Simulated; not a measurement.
Runs of the program on Te2Au. It takes space group C2/m (No. 12, monoclinic). The conventional cell has a = 7.195 Å, b = 4.415 Å, c = 5.070 Å, α = 90.00°, β = 90.04°, γ = 90.00°. Around Au (site symmetry 2/m) lie 6 Te at 2.67 to 2.98 Å. Te (site symmetry m) has 3 Au at 2.67 to 2.98 Å as nearest neighbours.

```tsv
task	level	spin	cell	k mesh	points for each segment of the path	gap on the mesh (eV)	pressure (GPa)	relaxed volume (Å³/atom)	largest force (eV/Å)
band structure	BLYP	off	as given	7 × 7 × 5	14	none	7.0	-	(b)
band structure	RPBE	off	as given	7 × 7 × 5	14	none	3.3	-	0.33
relaxation of cell and atoms	RPBE	off	relaxed	7 × 7 × 5	-	-	0.0	(a)	0.01
band structure	revPBE	off	as given	7 × 7 × 5	14	none	2.7	-	0.31
relaxation of cell and atoms	revPBE	off	relaxed	7 × 7 × 5	-	-	0.0	27.45	-
band structure	LDA	SOC, no magnetisation	as given	5 × 5 × 4	14	none	-4.1	-	0.05
relaxation of cell and atoms	PBEsol	off	relaxed	7 × 7 × 5	-	-	0.0	(c)	-
band structure	PBEsol	SOC, no magnetisation	as given	5 × 5 × 4	14	none	-2.4	-	0.10
band structure	PBEsol	off	as given	7 × 7 × 5	14	none	-2.4	-	0.13
```

Alike in all rows: potentials or basis built-in PAW; cutoff (eV) 420; smearing fermi-dirac 0.05 eV.

Problem. Fill in the values left out.

Solution. (a) 28.12; (b) 0.43; (c) 25.37.

Caveats: the PAW data sets come from PBE, with cores solved anew for the run's functional, which leaves a small shift of forces and pressure; spin-orbit coupling is left out, which moves the levels of the heavy elements (some runs); the plane-wave basis is chosen anew once the cell has moved, so the energies of steps on either side of that aren't comparable (some runs).

A k mesh can miss the band edges, and rows without SOC leave out spin-orbit coupling on Au, Te.

A gap of «none» marks a metal or a gap under the smearing width.

Timing: 9 timed runs behind this (inputs of 3 atoms) took 11 s to 2.3 min of wall time each (median 32 s), on 2 threads of Arm Neoverse V1. For example: BLYP band structure, 11 s; RPBE band structure, 12 s; revPBE band structure, 16 s; PBEsol cell relaxation, 36 s; revPBE cell relaxation, 37 s; PBEsol band structure with spin-orbit coupling, 2.3 min. Launch command: `dft run input.yaml --threads 2 --pin off --max-ram 5632MiB --backend cpu --events-out ev --progress --plain --runs-dir out`. Each time covers all that its run computed. The hosts were shared, and the program was a development build.
